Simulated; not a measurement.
The system is Fe2As.

```
As Fe
1.0
     3.62700    0.00000    0.00000
     0.00000    3.62700    0.00000
     0.00000    0.00000    5.97300
As Fe
2 4
Direct
  0.50000 0.00000 0.26500
  0.00000 0.50000 0.73500
  0.50000 0.00000 0.67000
  0.00000 0.50000 0.33000
  0.50000 0.50000 0.00000
  0.00000 0.00000 0.00000
```

Base run:

* Program: an electronic-structure code
* Functional: PBE
* Potentials or basis: built-in PAW
* Cutoff: 420 eV (not typed: the program's choice for these potentials)
* k mesh: 7 × 7 × 5
* Occupations: fermi-dirac, width 0.05 eV
* Spin: collinear spin, random start
* Starting moments: [0.0, 0.0, -2.48, -3.29, -0.31, 1.28] μB

Its results: band gap on the k mesh none (metal or under the smearing width); pressure -3.8 GPa; largest force 0.256 eV/Å.

Q: The run is repeated on the same cell with these changes: spin from collinear spin, random start to no spin polarisation. What comes out?

A: Band gap on the k mesh none (metal or under the smearing width); pressure -12.1 GPa; largest force 0.204 eV/Å.

Caveats: the starting moments weren't kept (some runs).

Run times: of two timed runs behind this (PBE single point; inputs of 6 atoms), the shorter took 3.9 s of wall time and the longer 65 s, on 2 threads of Arm Neoverse V2. The hosts were shared, and the program was a development build.
